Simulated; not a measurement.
MoSeS, a slab with vacuum:

```
Mo Se S
1.0
     3.24981    0.00000    0.00000
    -1.62490    2.81442    0.00000
     0.00000    0.00000   22.18204
Mo Se S
2 2 2
Direct
  0.66667 0.33333 0.45028
  0.33333 0.66667 0.15159
  0.33333 0.66667 0.37457
  0.33333 0.66667 0.52594
  0.66667 0.33333 0.22068
  0.66667 0.33333 0.08254
```

Base run:

- Program: an electronic-structure code
- Functional: PBEsol
- Potentials or basis: built-in PAW
- Cutoff: 420 eV
- Density cutoff: 1680 eV
- k mesh: 9 × 9 × 2
- Occupations: fermi-dirac, width 0.05 eV
- Spin: no spin polarisation
- Hubbard terms: Mo d U = 4 eV

Its results: band gap on the k mesh 0.45 eV, direct; largest force 0.187 eV/Å.

Q: The run is repeated on the same cell with these changes: hubbard terms from Mo d U = 4 eV to Mo d U = 1 eV. What comes out?

A: Band gap on the k mesh 0.66 eV, direct; largest force 0.175 eV/Å.

Caveats: the PAW data sets come from PBE, with cores solved anew for the run's functional, which leaves a small shift of forces and pressure.

Not every run made on this cell is shown here.

Cost: of two timed runs behind this (PBEsol+U band structure; inputs of 6 atoms), the shorter took 53 s of wall time and the longer 97 s, on 2 threads of Arm Neoverse V2. The hosts were shared, and the program was a development build.
